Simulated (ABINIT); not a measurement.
The system is MoPt2.

```
CELL_PARAMETERS angstrom
-1.37400 1.95750 4.11900
1.37400 -1.95750 4.11900
1.37400 1.95750 -4.11900
ATOMIC_POSITIONS crystal
Pt 0.35300 0.35300 0.00000
Pt 0.64700 0.64700 0.00000
Mo 0.00000 0.00000 0.00000
```

* Program: ABINIT 10.8.3 (patched build)
* Task: single point
* Functional: PBEsol
* Potentials or basis: JTH PAW PBE v2.0
* Cutoff: 435 eV
* k mesh: 12 × 12 × 12
* Occupations: fermi-dirac, width 0.05 eV
* Spin: no spin polarisation

On this cell: pressure 13.2 GPa; largest force 5.219 eV/Å; band gap on the k mesh none (metal or under the smearing width).

The same run follows on a disturbed copy (atoms moved at random, drawn with an rms of 0.05 Å):

```
CELL_PARAMETERS angstrom
-1.37400 1.95750 4.11900
1.37400 -1.95750 4.11900
1.37400 1.95750 -4.11900
ATOMIC_POSITIONS crystal
Pt 0.35288 0.35934 0.00771
Pt 0.64663 0.64481 0.99523
Mo 0.01022 0.99787 0.01469
```

**Question.** What does the disturbed cell give?

**Answer.** The energy (extrapolated to zero smearing) moves by -16.1 meV/atom; pressure 12.6 GPa; largest force 4.981 eV/Å; band gap on the k mesh none (metal or under the smearing width).

Forces on the atoms (eV/Å):
```
Pt  -0.069  0.423 -4.963
Pt   0.045  0.442  4.710
Mo   0.024 -0.865  0.253
```

Stress tensor (GPa, compression positive):
```
 4.27 -0.01  0.22
-0.01  6.12 -0.16
 0.22 -0.16 27.51
```

Caveats: the PAW data sets were made with another functional, which shifts forces and pressure a little; the atomic spheres overlap.

Time and hardware: of two timed runs behind this (PBEsol single point; inputs of 3 atoms), the shorter needed 99 s of wall time and the longer 5.3 min, on 4 MPI ranks of Arm Neoverse V2. Launch command: `mpirun --bind-to none -np 4 abinit run.abi > log 2>&1`. The hosts were shared with other jobs, which can slow a run.
